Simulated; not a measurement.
Crystal: EuCo2As2.

```
Eu As Co
1.0
    -2.01194    2.01194    5.20845
     2.01194   -2.01194    5.20845
     2.01194    2.01194   -5.20845
Eu As Co
1 2 2
Direct
  0.00000 0.00000 0.00000
  0.63993 0.63993 0.00000
  0.36007 0.36007 0.00000
  0.25000 0.75000 0.50000
  0.75000 0.25000 0.50000
```

The cell is a database's computed one.

Alike in all runs: program unnamed; functional PBEsol; potentials or basis built-in PAW; cutoff 420 eV (not typed: the program's choice for these potentials); k mesh 9 × 9 × 9; occupations fermi-dirac, width 0.05 eV.

The same cell was started in several ways:

| start | free energy over the lowest (meV/atom) | net moment (μB) | site or absolute moments (μB) | gap |
| --- | --- | --- | --- | --- |
| collinear spin, ferromagnetic start of up to 8.5 μB | 0.0 | 8.37 | Eu +6.69; As -0.00; Co +0.72 | none (metal or under the smearing width) |
| collinear spin, ferrimagnetic start of up to 7 μB | 0.0 | 8.37 | Eu +6.69; As -0.00; Co +0.72 | none (metal or under the smearing width) |
| collinear spin, random start of up to 2 μB | 5.5 | -5.36 | Eu -6.66; As +0.02; Co +0.71 | none (metal or under the smearing width) |
| collinear spin, antiferromagnetic start of up to 7 μB | 0.0 | 8.37 | Eu +6.69; As -0.00; Co +0.72 | none (metal or under the smearing width) |
| no spin polarisation | 1363.6 | - | - | none (metal or under the smearing width) |
| collinear spin, ferromagnetic start of up to 7 μB | 0.0 | 8.37 | Eu +6.69; As -0.00; Co +0.72 | none (metal or under the smearing width) |

The spin-polarised runs without a constraint all converged, yet they end up to 6 meV/atom apart: a converged run can sit in a state that isn't the lowest. Allowing spin polarisation gains 1364 meV/atom. A still lower state may exist.

Caveats: without U or exact exchange the f levels are misplaced, which can close gaps and shift moments and volumes; spin-orbit coupling is left out, which moves the levels of the heavy elements (some runs); the starting moments weren't kept (some runs).

Cost: 6 timed runs behind this (PBEsol single point; inputs of 5 atoms) took 13 s to 2.5 min of wall time each (median 66 s), on 2 threads of Arm Neoverse V2. Launch command: `dft run input.yaml --threads 2 --pin off --max-ram 5632MiB --backend cpu --events-out ev --progress --plain --runs-dir out`. The hosts were shared, and the program was a development build.
